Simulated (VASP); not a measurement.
Crystal: Sb2Au (Aurostibite).

```
Sb Au
1.0
     6.65830    0.00000    0.00000
     0.00000    6.65830    0.00000
     0.00000    0.00000    6.65830
Sb Au
8 4
Direct
  0.37600 0.37600 0.37600
  0.12400 0.62400 0.87600
  0.87600 0.12400 0.62400
  0.62400 0.87600 0.12400
  0.62400 0.62400 0.62400
  0.87600 0.37600 0.12400
  0.12400 0.87600 0.37600
  0.37600 0.12400 0.87600
  0.00000 0.00000 0.00000
  0.50000 0.00000 0.50000
  0.50000 0.50000 0.00000
  0.00000 0.50000 0.50000
```

| Quantity | Value |
| --- | --- |
| Program | VASP 6.6.1 |
| Task | relaxation of cell and atoms |
| Functional | r2SCAN |
| Potentials or basis | VASP PAW PBE potentials, release 64 (Sb, Au) |
| Cutoff | 600 eV |
| k mesh | 6 × 6 × 6 |
| Occupations | methfessel-paxton, width 0.1 eV |
| Spin | no spin polarisation |

At the start: pressure 2.9 GPa; volume 24.60 Å³/atom.

Q: How do energy, volume and symmetry change on relaxing?

A: Over 6 steps the energy falls by 7.1 meV/atom and the volume is 25.40 Å³/atom (+3.2 %); space group Pa-3 (No. 205, to 0.05 Å).

The path:
```csv
step,energy change (eV),largest force (eV/Å),pressure (GPa),volume (Å³)
1,0.0000,0.0455,2.94,295.18
2,-0.0021,0.1144,-2.51,314.86
3,-0.0849,0.0384,0.00,304.79
4,-0.0848,0.0369,0.06,304.60
5,-0.0852,0.0198,0.05,304.67
6,-0.0854,0.0018,0.05,304.75
```

Final structure:
```
Sb Au
1.0
     6.72948    0.00000    0.00000
     0.00000    6.72948    0.00000
     0.00000    0.00000    6.72948
Sb Au
8 4
Direct
  0.37622 0.37622 0.37622
  0.12378 0.62378 0.87622
  0.87622 0.12378 0.62378
  0.62378 0.87622 0.12378
  0.62378 0.62378 0.62378
  0.87622 0.37622 0.12378
  0.12378 0.87622 0.37622
  0.37622 0.12378 0.87622
  0.00000 0.00000 0.00000
  0.50000 0.00000 0.50000
  0.50000 0.50000 0.00000
  0.00000 0.50000 0.50000
```

Caveat: the PAW data sets were made with another functional, which shifts forces and pressure a little.

The r2SCAN cell relaxation behind this (12 atoms in its input) needed 19 min of wall time on 4 MPI ranks of Intel Xeon Platinum 8488C (Sapphire Rapids). The command was `mpirun -np 4 vasp_std > vasp.out`. The host was shared with other jobs, which can slow a run.
